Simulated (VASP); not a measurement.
A calculation with VASP 6.6.1 of InNi3N (native input, structure from a POSCAR):

Contents of INCAR:

```
SYSTEM = InNi3N
PREC = Accurate ; ENCUT = 520
EDIFF = 1E-6 ; ISMEAR = 0
SIGMA = 0.1 ; LREAL = .FALSE.
LASPH = .TRUE. ; NELM = 120
ALGO = Normal ; ISIF = 2
LWAVE = .FALSE. ; LCHARG = .FALSE.
ISPIN = 2 ; MAGMOM = 0 1 1 1 0
LORBIT = 11 ; LMAXMIX = 4
```

The input KPOINTS:

```
Automatic mesh
0
G
  7 7 7
  0 0 0
```

Contents of POSCAR:

```
InNi3N
3.8399
    0.999988465845      0.000000000000      0.000000000000
    0.000000000000      0.999988465845      0.000000000000
    0.000000000000      0.000000000000      0.999988465845
In Ni N
1 3 1
Direct
    0.0000000000      0.0000000000      0.0000000000
    0.0000000000      0.5000000000      0.5000000000
    0.5000000000      0.0000000000      0.5000000000
    0.5000000000      0.5000000000      0.0000000000
    0.5000000000      0.5000000000      0.5000000000
```

Potentials or basis: VASP PAW LDA potentials, release 54 (In_d, Ni, N).

The run is started by

```bash
$ cat potpaw_LDA.54/In_d/POTCAR potpaw_LDA.54/Ni/POTCAR potpaw_LDA.54/N/POTCAR > POTCAR
$ mpirun -np 1 vasp_std > vasp.out
```

The cell comes from a database or a generator and needn't be the stable form of this composition.

Question: Write the same calculation in another form: ASE script, structure from a POSCAR.

Answer: As run:

Contents of run.py:

```python
from ase.calculators.vasp import Vasp
from ase.dft.bandgap import bandgap
from ase.io import read

atoms = read('POSCAR')
atoms.set_initial_magnetic_moments([0.0, 1.0, 1.0, 1.0, 0.0])
calc = Vasp(
    directory='calc',
    xc='lda',
    pp='LDA',
    setups='recommended',
    pp_version='54',
    prec='Accurate',
    encut=520,
    ediff=1e-06,
    ismear=0,
    sigma=0.1,
    lreal=False,
    lasph=True,
    nelm=100,
    algo='Normal',
    isif=2,
    lwave=False,
    lcharg=True,
    ispin=2,
    lorbit=11,
    lmaxmix=4,
    lelf=True,
    lvhar=True,
    kpts=[7, 7, 7],
    gamma=True,
)
atoms.calc = calc

print('energy (eV):', atoms.get_potential_energy())
print('free energy (eV):', atoms.get_potential_energy(force_consistent=True))
print('forces (eV/A):')
print(atoms.get_forces())
print('stress (eV/A^3, Voigt):', atoms.get_stress())
print('Fermi level (eV):', calc.get_fermi_level())
print('moment (muB):', atoms.get_magnetic_moment())
print('site moments (muB):', atoms.get_magnetic_moments())
gap, top, bottom = bandgap(calc)
print('band gap (eV):', gap, 'from (spin, k, band)', top, 'to', bottom)
```

Contents of POSCAR:

```
InNi3N
1.0
    3.8398557100      0.0000000000      0.0000000000
    0.0000000000      3.8398557100      0.0000000000
    0.0000000000      0.0000000000      3.8398557100
In Ni N
1 3 1
Direct
    0.0000000000      0.0000000000      0.0000000000
    0.0000000000      0.5000000000      0.5000000000
    0.5000000000      0.0000000000      0.5000000000
    0.5000000000      0.5000000000      0.0000000000
    0.5000000000      0.5000000000      0.5000000000
```

Potentials or basis: VASP PAW LDA potentials, release 54 (In_d, Ni, N).

Command:

```console
$ python run.py
```

Both were run:

|  | native input, structure from a POSCAR | ASE script, structure from a POSCAR |
| --- | --- | --- |
| Pressure | -9.3 GPa | -9.3 GPa |
| Band gap on the k mesh | none (metal or under the smearing width) | none (metal or under the smearing width) |
| Net moment | 0.00 μB per cell | 0.00 μB per cell |
| Valence electrons inside the program's atomic spheres | In 11.57; Ni 9.46; N 3.65 | In 11.57; Ni 9.46; N 3.65 |

Keys that steer only the numerical path or the files written may differ.

Cost: of two timed runs behind this (LDA single point; inputs of 5 atoms), the shorter needed 40 s of wall time and the longer 42 s, on one MPI rank of AMD EPYC 9R45 (Zen 5). The hosts were shared with other jobs.
